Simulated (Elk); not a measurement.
**TaP: Fourier components of the all-electron density**

```
CELL_PARAMETERS angstrom
-1.66250 1.66250 5.70070
1.66250 -1.66250 5.70070
1.66250 1.66250 -5.70070
ATOMIC_POSITIONS crystal
Ta 0.49958 0.99958 0.50000
Ta 0.74958 0.74958 0.00000
P 0.91642 0.41642 0.50000
P 0.16642 0.16642 0.00000
```

Atoms are numbered in the order listed.

The cell is the one relaxed in the Materials Project (mp-1067587), not relaxed further here; entries there can be hypothetical.

Spin–orbit coupling is left out, though it moves levels of the heavy atoms by tenths of an eV or more.

These are results of DFT, PBE, all-electron APW+lo, Dirac cores, scalar-relativistic bands in Elk 11.2.3 with local patches, not measurements.

Settings: a Γ-centred 12×12×12 k mesh, Fermi–Dirac smearing of 0.0816 eV, R·Kmax = 8 on the mean sphere radius, lmax = 10, no spin polarisation; Elk's stock basis has no local orbital for empty d or f shells, so empty levels can lie too high; no run of a second program bears this one out, and levels, gaps and moments can depend on Elk's basis and start.

|F| is in electrons for the cell listed above (4 atoms), for atoms at rest (no thermal factor, no anomalous dispersion); h k l refer to that cell's reciprocal vectors, one member of each set of equal d and |F|.

```
  h k l  count   d (Å)  sin θ/λ (1/Å)  F modulus (e)
 1 1 -1      2  5.7007          0.088           0.00
 0 1 -1      8  3.1920          0.157          77.75
 2 2 -2      2  2.8503          0.175         117.15
 1 2 -2      8  2.5024          0.200          88.14
  0 0 1      4  2.3511          0.213              ?
 1 1 -2      8  2.1735          0.230         129.51
 3 3 -3      2  1.9002          0.263           0.00
 3 2 -3      8  1.8805          0.266          91.71
 1 3 -2      8  1.8137          0.276           0.00
1 -1 -1      4  1.6625          0.301         126.32
  0 2 0      8  1.5960          0.313              ?
 3 3 -2      8  1.4779          0.338              ?
```

**Question.** Fill in the row 0 2 0.

**Answer.** |F| = 0.09 e.

**Question.** Fill in the row 3 3 -2.

**Answer.** |F| = 88.28 e.

**Question.** Fill in the row 0 0 1.

**Answer.** |F| = 0.00 e.

**Question.** What is F(000)?

**Answer.** The number of electrons in the cell, 176.

Run time: the Elk run behind this (4 atoms in its input) took 34 min of wall time on one thread (processor not recorded).
